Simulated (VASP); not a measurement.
Runs of VASP 6.6.1 on CsH. The structure is cubic, space group Fm-3m (No. 225). Conventional cell: a = 6.376 Å, b = 6.376 Å, c = 6.376 Å, α = 90.00°, β = 90.00°, γ = 90.00°. Cs (site symmetry m-3m) has 6 H at 3.19 Å as nearest neighbours. H (site symmetry m-3m) has 6 Cs at 3.19 Å as nearest neighbours. 

| task | level | potentials or basis | cell | k mesh | cutoff (eV) | smearing | ladder | gap on the mesh (eV) | pressure (GPa) | V0 of scaled cells (Å³/atom) | B0 (GPa) |
| --- | --- | --- | --- | --- | --- | --- | --- | --- | --- | --- | --- |
| relaxation of cell and atoms | LDA | VASP PAW LDA potentials, release 64 (Cs_sv, H) | relaxed | 6 × 6 × 6 | 600 | gaussian 0.02 eV | gaps | 1.74 | 0.0 | - | - |
| equation of state | PBEsol | VASP PAW PBE potentials, release 64 (Cs_sv, H) | Fm-3m, 32.4 Å³/atom | 7 × 7 × 7 | 520 | fermi-dirac 0.05 eV | free | - | - | 30.77 | 10 |
| single point | PBEsol | VASP PAW PBE potentials, release 64 (Cs_sv, H) | Fm-3m, 32.4 Å³/atom | 7 × 7 × 7 | 520 | fermi-dirac 0.05 eV | free | 2.39 | -0.5 | - | - |
| equation of state | LDA | VASP PAW LDA potentials, release 64 (Cs_sv, H) | Fm-3m, 28.54 Å³/atom | 6 × 6 × 6 | 520 | gaussian 0.02 eV | gaps | - | - | (a) | 12 |
| single point | PBEsol | VASP PAW PBE potentials, release 64 (Cs_sv, H) | atoms moved at random, drawn with an rms of 0.05 Å | 7 × 7 × 7 | 520 | fermi-dirac 0.05 eV | free | 2.39 | -0.5 | - | - |
| band structure | PBEsol | VASP PAW PBE potentials, release 64 (Cs_sv, H) | Fm-3m, 32.4 Å³/atom | 8 × 8 × 8 | 520 | gaussian 0.02 eV | free | (b) | -0.5 | - | - |

Alike in all rows: no spin polarisation.

Question: Estimate the missing entries.

Answer: (a) 28.57; (b) 2.13.

Caveats: spin-orbit coupling is left out, which moves the levels of the heavy elements (some runs); the PAW data sets were made with another functional, which shifts forces and pressure a little (some runs); an odd mesh through Γ misses points on the zone boundary, where band edges often lie (some runs); the volume moved by -12 % from the deposited cell, more than functionals usually miss (some runs).

A k mesh can miss the band edges, and the runs leave out spin-orbit coupling on Cs.

Wall times with 2 atoms in the input: LDA cell relaxation, 23 s; LDA equation of state, 29 s; PBEsol band structure, 53 s; PBEsol single point (2 runs), 28 s to 2.3 min each; PBEsol equation of state, 2.7 min. They ran on one MPI rank of Intel Xeon Platinum 8259CL (Skylake/Cascade Lake) or Intel Xeon Platinum 8375C (Ice Lake). Launch command: `mpirun -np 1 vasp_std > vasp.out`. The times give a sense of scale, and aren't a controlled comparison. The hosts were shared, so the times are rough.
